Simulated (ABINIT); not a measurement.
Runs of ABINIT 10.8.3 (patched build) on CdS (Hawleyite). It takes space group F-43m (No. 216, cubic). Conventional cell: a = 5.833 Å, b = 5.833 Å, c = 5.833 Å, α = 90.00°, β = 90.00°, γ = 90.00°. Cd (site symmetry -43m) has 4 S at 2.53 Å as nearest neighbours. Around S (site symmetry -43m) lie 4 Cd at 2.53 Å. 

| task | level | potentials or basis | k mesh | cutoff (eV) | smearing | fine-grid cutoff | most SCF steps | mesh quality | gap on the mesh (eV) | pressure (GPa) | V0 of scaled cells (Å³/atom) | B0 (GPa) |
| --- | --- | --- | --- | --- | --- | --- | --- | --- | --- | --- | --- | --- |
| single point | r2SCAN | unnamed-code NC r2SCAN | 8 × 8 × 8 | 1578 | fermi-dirac 0.05 eV | - | - | not flagged | (b) | - | - | - |
| equation of state | PBE+D3(BJ) | JTH PAW PBE v2.0 | 8 × 8 × 8 | 544 | fermi-dirac 0.05 eV | 1088.46 eV | - | not flagged | - | - | 25.08 | 59 |
| single point | HSE06 | SG15 NC PBE v1.2 | 6 × 6 × 6 | 599 | fixed | - | 60 | not flagged | 1.96 | 1.1 | - | - |
| equation of state | BP86 | JTH PAW PBE v2.0 | 8 × 8 × 8 | 544 | fermi-dirac 0.05 eV | 1088.46 eV | - | not flagged | - | - | (c) | 54 |
| band structure | PBEsol | JTH PAW PBE v2.0 | 8 × 8 × 8 | 599 | fermi-dirac 0.05 eV | 1197.3 eV | - | not flagged | 0.98 | -0.2 | - | - |
| single point | HSE03(Libxc) | SPMS NC PBE v1.0 | 3 × 3 × 3 | 1034 | fixed | - | 60 | coarse | (a) | 1.5 | - | - |
| equation of state | revPBE+D3 | JTH PAW PBE v2.0 | 8 × 8 × 8 | 599 | fermi-dirac 0.05 eV | 1197.3 eV | - | not flagged | - | - | 24.85 | 61 |
| equation of state | AM05 | JTH PAW PBE v2.0 | 8 × 8 × 8 | 599 | fermi-dirac 0.05 eV | 1197.3 eV | - | not flagged | - | - | 24.95 | 58 |
| single point | B3LYP | SPMS NC PBE v1.0 | 3 × 3 × 3 | 1034 | fixed | - | 60 | coarse | 2.52 | 34.0 | - | - |
| single point | PBE | JTH PAW PBE v2.0 | 5 × 5 × 5 | 599 | fermi-dirac 0.05 eV | 1197.3 eV | - | not flagged | 1.12 | 2.9 | - | - |
| equation of state | PBE | JTH PAW PBE v2.0 | 8 × 8 × 8 | 599 | fermi-dirac 0.05 eV | 1197.3 eV | - | not flagged | - | - | 26.04 | 53 |
| single point | PBE | SG15 NC PBE v1.2 | 6 × 6 × 6 | 599 | fixed | - | - | not flagged | 1.15 | 3.1 | - | - |

Alike in all rows: no spin polarisation; cell as given.

Problem. Fill in the values left out.

Solution. (a) 2.10; (b) 1.60; (c) 26.10.

Caveats: some runs use coarse meshes; pressures at fixed basis lie under the slope of the energies (some runs); the PAW data sets were made with another functional, which shifts forces and pressure a little (some runs); the potentials were made for another functional, which shifts forces and pressure (some runs); an odd mesh through Γ misses points on the zone boundary, where band edges often lie (some runs); Libxc's HSE differs a little from that of other programs (some runs); exact exchange is summed on a coarse mesh, which widens gaps by tenths of an eV (some runs); the pressure on the cell as given is tens of GPa (some runs).

A k mesh can miss the band edges, and the runs leave out spin-orbit coupling on Cd.

Not every run made on this cell is shown here.

Run times: 12 timed runs behind this (inputs of 2 atoms) took 2.3 s to 26 min of wall time each (median 3.4 min), on 1 to 8 threads or MPI ranks of various Arm Neoverse and Intel Xeon processors. Among them: PBE single point (2 runs), 2.3 to 22 s each on 1 to 8 threads or MPI ranks; BP86 equation of state, 2.3 min on one thread; PBEsol band structure, 3.3 min on one thread; HSE03 single point, 4 min on 4 MPI ranks; B3LYP single point, 5.1 min on 4 MPI ranks; HSE06 single point, 26 min on 8 MPI ranks. Launch command of the longest: `mpirun --bind-to none -np 8 abinit run.abi > log 2>&1`. This isn't a like-for-like benchmark. The hosts were shared, so the times are rough.
